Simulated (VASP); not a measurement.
BaCd2As2:

```
Ba Cd As
1.0
     4.56045    0.00000    0.00000
    -2.28023    3.94947    0.00000
     0.00000    0.00000    7.75629
Ba Cd As
1 2 2
Direct
  0.00000 0.00000 0.00000
  0.33333 0.66667 0.62900
  0.66667 0.33333 0.37100
  0.33333 0.66667 0.26484
  0.66667 0.33333 0.73516
```

The cell is a database's computed one.

* Program: VASP 6.6.1
* Task: single point
* Functional: PBE
* Potentials or basis: VASP PAW PBE potentials, release 64 (Ba_sv, Cd, As)
* Cutoff: 520 eV
* k mesh: 7 × 7 × 4
* Occupations: fermi-dirac, width 0.05 eV
* Spin: no spin polarisation

On this cell: pressure 1.1 GPa; largest force 0.130 eV/Å; band gap on the k mesh 0.18 eV, direct.

The same run follows on a disturbed copy (atoms moved at random, drawn with an rms of 0.05 Å):

```
CELL_PARAMETERS angstrom
4.56045 0.00000 0.00000
-2.28023 3.94947 0.00000
0.00000 0.00000 7.75629
ATOMIC_POSITIONS crystal
Ba 0.00315 0.99769 0.00052
Cd 0.34310 0.67919 0.63115
Cd 0.65868 0.33977 0.36428
As 0.33324 0.67376 0.26535
As 0.65948 0.33291 0.73860
```

Task: What changes?

Result: The energy moves by +3.7 meV/atom; pressure 1.0 GPa; largest force 0.269 eV/Å; band gap on the k mesh 0.15 eV, direct.

Forces on the atoms (eV/Å):
```
Ba  -0.111  0.055 -0.066
Cd  -0.162 -0.183 -0.001
Cd   0.164  0.014  0.208
As  -0.094 -0.057 -0.098
As   0.203  0.171 -0.043
```

Stress tensor (GPa, compression positive):
```
 1.09 -0.21  0.13
-0.21  1.32  0.04
 0.13  0.04  0.70
```

Caveats: spin-orbit coupling is left out, which moves the levels of the heavy elements; an odd mesh through Γ misses points on the zone boundary, where band edges often lie.

Timing: of two timed runs behind this (PBE single point; inputs of 5 atoms), the shorter took 72 s of wall time and the longer 4 min, on one MPI rank of Intel Xeon Platinum 8488C (Sapphire Rapids). Launch command: `mpirun -np 1 vasp_std > vasp.out`. The hosts were shared with other jobs, which can slow a run.
